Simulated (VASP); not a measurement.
Set up this calculation in VASP 6.6.1, as the native input.

| Item | Value |
| --- | --- |
| Task | evGW0 quasiparticle levels |
| Functional | PBEsol |
| Potentials or basis | VASP PAW PBE potentials, release 64 (In_d_GW, Se_GW) |
| Cutoff | 500 eV |
| k mesh | 4 × 4 × 1 |
| Occupations | gaussian, width 0.01 eV |
| Spin | no spin polarisation |
| Ladder | free |
| GW scheme | evGW0 |
| GW iterations | 4 |
| Cutoff of the response function | 120 |
| Frequency points | 50 |
| Empty bands | 403 |
| Further INCAR settings | ALGO = EVGW0; EDIFF = 1e-08; NBANDS = 425 |

The system is In2Se3.

```xyz
5
Lattice="3.9754 0.0000 0.0000 1.9861 3.4440 0.0000 0.0164 0.0283 9.8641" Properties=species:S:1:pos:R:3 pbc="T T T"
In    3.9765    2.2985    1.8705
In    2.0014    1.1738    7.9936
Se    3.9893    2.3226    6.6715
Se    1.9886    1.1498    3.1926
Se    0.0000    0.0000    0.0000
```

The cell comes from a database or a generator and needn't be the stable form of this composition.

The input as run:

POSCAR

```
In2Se3
1.0
    3.9754087609      0.0000000000      0.0000000000
    1.9860987340      3.4440312671      0.0000000000
    0.0164400351      0.0283337680      9.8640783640
In Se
2 3
Direct
    0.6668480600      0.6658312300      0.1896293000
    0.3331519400      0.3341687700      0.8103707000
    0.6665612000      0.6688156900      0.6763452800
    0.3334388000      0.3311843100      0.3236547200
    0.0000000000      0.0000000000      0.0000000000
```

INCAR.step1

```
SYSTEM = In2Se3
  PREC = Accurate
  ENCUT = 500
  EDIFF = 1E-8
  ISMEAR = 0
  SIGMA = 0.01
  LREAL = .False.
  LASPH = .True.
  NELM = 80
  ALGO = Normal
  LWAVE = .True.
  LCHARG = .False.
  GGA = PS
  KPAR = 4
```

INCAR.step2

```
SYSTEM = In2Se3
  PREC = Accurate
  ENCUT = 500
  EDIFF = 1E-8
  ISMEAR = 0
  SIGMA = 0.01
  LREAL = .False.
  LASPH = .True.
  NELM = 1
  ALGO = Exact
  LWAVE = .True.
  LCHARG = .False.
  GGA = PS
  NBANDS = 425
  LOPTICS = .True.
  ISTART = 1
  KPAR = 4
```

INCAR.step3

```
SYSTEM = In2Se3
  PREC = Accurate
  ENCUT = 500
  EDIFF = 1E-8
  ISMEAR = 0
  SIGMA = 0.01
  LREAL = .False.
  LASPH = .True.
  ALGO = EVGW0
  LWAVE = .False.
  LCHARG = .False.
  GGA = PS
  NELMGW = 4
  NBANDS = 425
  ENCUTGW = 120
  NOMEGA = 50
  PRECFOCK = Fast
  ISTART = 1
  NBANDSGW = 30
  KPAR = 4
```

KPOINTS

```
regular mesh
0
Gamma
  4 4 1
  0 0 0
```

Potentials or basis: VASP PAW PBE potentials, release 64 (In_d_GW, Se_GW).

Command:

```sh
$ cat potpaw_PBE.64/In_d_GW/POTCAR potpaw_PBE.64/Se_GW/POTCAR > POTCAR
$ cp INCAR.step1 INCAR
$ mpirun -np 4 vasp_std > vasp.out
$ cp INCAR.step2 INCAR
$ mpirun -np 4 vasp_std > vasp.out
$ cp INCAR.step3 INCAR
$ mpirun -np 4 vasp_std > vasp.out
```

It gave:

```json
{"Band gap on the k mesh, mean-field level": "0.28 eV, indirect (least direct gap 0.48 eV)", "Quasiparticle gap": "0.76 eV", "Least direct quasiparticle gap": "0.96 eV"}
```

Caveat: the k mesh is coarse (spacing up to 0.64 Å⁻¹), so the values aren't converged; bands, screening cutoff and mesh are small and nothing is extrapolated, so the quasiparticle values aren't converged; spin-orbit coupling is left out, which moves the levels of the heavy elements; an odd mesh through Γ misses points on the zone boundary, where band edges often lie.

Wall time 24 min on 4 MPI ranks on Intel(R) Xeon(R) Platinum 8488C (Sapphire Rapids), on a shared host, peak memory 2.9 GiB a rank.
